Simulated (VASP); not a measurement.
Hf2S: single point with PBE

The system is Hf2S.

```
Hf S
1.0
     3.37427    0.00000    0.00000
    -1.68714    2.92221    0.00000
     0.00000    0.00000   11.71741
Hf S
4 2
Cartesian
  0.0711 1.9545 1.2125
  1.6392 1.0029 7.0633
  0.0291 1.9593 4.6476
  1.6717 0.9981 10.5858
  -0.0527 0.0349 2.9164
  -0.0429 -0.0142 8.8218
```

The cell comes from a database or a generator and needn't be the stable form of this composition.

The cell isn't the ideal one: grid = ENCUT=900 k=13x13x4 ISMEAR=0 SIGMA=0.05 PREC=Accurate EDIFF=1e-08 LREAL=False ADDGRID=False LASPH=True; atoms moved at random, drawn with an rms of 0.1 Å.

```
Program             : VASP 6.6.1
Task                : single point
Functional          : PBE
Potentials or basis : VASP PAW PBE potentials, release 64 (Hf_pv, S)
Cutoff              : 900 eV
k mesh              : 13 × 13 × 4
Occupations         : gaussian, width 0.05 eV
Spin                : no spin polarisation
```

| Item | Value |
| --- | --- |
| Pressure | 1.9 GPa |
| Largest force | 0.808 eV/Å |
| Band gap on the k mesh | none (metal or under the smearing width) |

Forces in eV/Å, atoms in the order of the input:
```
Hf  -0.651  0.086 -0.211
Hf   0.112 -0.188 -0.128
Hf  -0.387  0.083  0.434
Hf   0.037 -0.172 -0.346
S    0.756 -0.107  0.264
S    0.132  0.298 -0.014
```

Stress tensor (GPa, compression positive):
```
1.25 0.12 0.06
0.12 1.87 0.10
0.06 0.10 2.54
```

Levels at points of the mesh, in eV from the Fermi level:
| k point | band 23 | band 24 | band 25 | band 26 | band 27 | band 28 | band 29 | band 30 |
| --- | --- | --- | --- | --- | --- | --- | --- | --- |
| (0.00, 0.00, 0.00) | -1.63 | -0.19 | -0.14 | 0.43 | 0.52 | 0.56 | 0.59 | 0.71 |
| (0.00, 0.00, 0.50) | -1.28 | -1.15 | 0.38 | 0.39 | 0.41 | 0.42 | 1.14 | 1.39 |

Run time: 28 min on 1 thread of Intel(R) Xeon(R) 6975P-C (Granite Rapids) (shared host), peak memory 2 GiB.

The run has no spin-orbit coupling, so splittings on Hf are missing.
